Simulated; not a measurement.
# Cs2LiIrC6N6: a run for the field gradients

```yaml
crystal:
  lattice:
    - [0.0, 5.36, 5.36]
    - [5.36, 0.0, 5.36]
    - [5.36, 5.36, 0.0]
  atoms:
    - { symbol: Cs, position: [0.25, 0.25, 0.25] }
    - { symbol: Cs, position: [0.75, 0.75, 0.75] }
    - { symbol: Li, position: [0.5, 0.5, 0.5] }
    - { symbol: Ir, position: [0.0, 0.0, 0.0] }
    - { symbol: C, position: [0.1875172412, 0.1875172412, 0.8124827588] }
    - { symbol: C, position: [0.8124827588, 0.8124827588, 0.1875172412] }
    - { symbol: C, position: [0.8124827588, 0.1875172412, 0.1875172412] }
    - { symbol: C, position: [0.1875172412, 0.8124827588, 0.8124827588] }
    - { symbol: C, position: [0.1875172412, 0.8124827588, 0.1875172412] }
    - { symbol: C, position: [0.8124827588, 0.1875172412, 0.8124827588] }
    - { symbol: "N", position: [0.2965880415, 0.2965880415, 0.7034119585] }
    - { symbol: "N", position: [0.7034119585, 0.7034119585, 0.2965880415] }
    - { symbol: "N", position: [0.7034119585, 0.2965880415, 0.2965880415] }
    - { symbol: "N", position: [0.2965880415, 0.7034119585, 0.7034119585] }
    - { symbol: "N", position: [0.2965880415, 0.7034119585, 0.2965880415] }
    - { symbol: "N", position: [0.7034119585, 0.2965880415, 0.7034119585] }
kpoints:
  mp_grid: { grid: [6, 6, 6] }
scf:
  occupations: { method: fermi_dirac, width: 0.05 }
  max_iter: 5
hamiltonian:
  xc: pbe
  pseudopotentials: { kind: paw, frozen_core: stored }
output:
  forces: true
  stress: true
  populations: true
  efg:
    quadrupole_moments_barn: { Cs: -0.00343, Li: -0.0401, Ir: 0.751, "N": 0.02044 }
```

```sh
dft run input.yaml --threads 1 --pin off --max-ram 3072MiB --backend cpu --events-out ev --progress --plain --runs-dir out
```

Task: Does this calculation finish, and if not, why?

Result: The run did not converge. The input holds a cap of too few SCF iterations. The program says:

```
Error: did not converge after 5 iterations: dr2 = 5.32e-5 (threshold 1.00e-7), under the density mixer `msr1`, which `scf.mixing.algorithm: auto` chose by the deck's other keys (type `scf.mixing.algorithm: msr1` to keep it); raise `scf.max_iter`, which need not help a stalled SCF, or adjust the mixing (`scf.mixing`) or, under a smearing, its width (`scf.occupations.width`, in either direction: another width is another result) …
```

```
SCF iter   1: F=—  HF=-27295.053071 eV  |F-HF|=—  |Δ(HF+E_count)|=         —  Δρ=2.66e-3  dr2=2.93e-2  ethr=1.77e-3  ⟨swp⟩=8.8  Hψ=4926  notcnv=0
preconditioner: auto → Resta (q_TF=auto, 2.231 Å⁻¹)  ε∞=3.3  [insulator: Δε(μ)=5.435 eV  Ē_g=12.557 eV  σ=0.050 eV  W_gap=1.00  n_scr=58 (ndim 8)  ℏωp=19.2 eV  f_vac=0.096  D(μ)=0.00/eV (n_scr^D=0)  ε∞_Penn≈3.3]
SCF iter   2: F=—  HF=-27295.071067 eV  |F-HF|=—  |Δ(HF+E_count)|=   1.80e-2  Δρ=1.92e-3  dr2=9.46e-3  ethr=3.19e-5  ⟨swp⟩=2.0  Hψ=1779  notcnv=0  defer=33
SCF iter   3: F=—  HF=-27295.074120 eV  |F-HF|=—  |Δ(HF+E_count)|=   3.05e-3  Δρ=8.41e-4  dr2=2.47e-3  ethr=1.03e-5  ⟨swp⟩=7.9  Hψ=6019  notcnv=0
SCF iter   4: F=—  HF=-27295.077101 eV  |F-HF|=—  |Δ(HF+E_count)|=   2.98e-3  Δρ=3.31e-4  dr2=6.06e-4  ethr=2.69e-6  ⟨swp⟩=5.4  Hψ=5538  notcnv=0
SCF iter   5: F=—  HF=-27295.077343 eV  |F-HF|=—  |Δ(HF+E_count)|=   2.41e-4  Δρ=1.01e-4  dr2=5.32e-5  ethr=6.59e-7  ⟨swp⟩=4.8  Hψ=4546  notcnv=0
```

Against a sound input the change was `scf.max_iter`: not typed → 5.

With the sound settings the run converges and gives V_zz (10²¹ V/m²) C -4.71 (η 0.00), N -7.61 (η 0.00), and under 0.004 at the other sites. These hold for the positions as typed, which a relaxation reached. Without spin–orbit coupling the gradients at and beside Ir can be off by some per cent, at some sites by more. The database entry as given showed forces above 3 eV/Å or a pressure above 30 GPa, though relaxing it moves no atom far.

Run times: of two timed runs behind this (inputs of 16 atoms; 1 unconverged or failed), the shorter lasted 24 s of wall time and the longer 82 s, on one thread of Intel Xeon Platinum 8259CL (Skylake/Cascade Lake). The hosts were shared, so the times are rough. The program was a development build.
